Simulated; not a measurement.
Runs of the program on CuS. It takes space group F-43m (No. 216, cubic). The conventional cell has a = 5.160 Å, b = 5.160 Å, c = 5.160 Å, α = 90.00°, β = 90.00°, γ = 90.00°. Cu (site symmetry -43m) is surrounded by 4 S at 2.23 Å. S (site symmetry -43m) is surrounded by 4 Cu at 2.23 Å. Measurements of this composition are mostly on another form, of space group No. 194.

```csv
screening of exact exchange,gap on the mesh (eV),pressure (GPa)
0.2 1/A,none,1.2
0.3 1/A,none,(b)
0.15 1/A,none,1.0
0.6 1/A,none,2.4
0.1 1/A,none,(a)
0.4 1/A,none,1.9
```

Alike in all rows: task single point; level HSE(alpha, omega); potentials or basis all-electron PAW datasets made for the crystal; no spin polarisation; cell as given; k mesh 5 × 5 × 5; cutoff (eV) 360; smearing fermi-dirac 0.05 eV; the mesh is coarse, so values aren't converged.

Task: Fill in the values left out.

Result: (a) 0.9; (b) 1.6.

Caveats: all runs use coarse meshes; the k mesh is thin for a metal, which can move the energy by tens of meV per atom; the run has no spin polarisation.

A gap of «none» marks a metal or a gap under the smearing width.

Timing: 6 timed runs behind this (HSE(alpha single point; inputs of 2 atoms) took 2.8 to 5.3 min of wall time each (median 3.1 min), on one thread of Arm Neoverse V1. The hosts were shared with other jobs. The program was a development build.
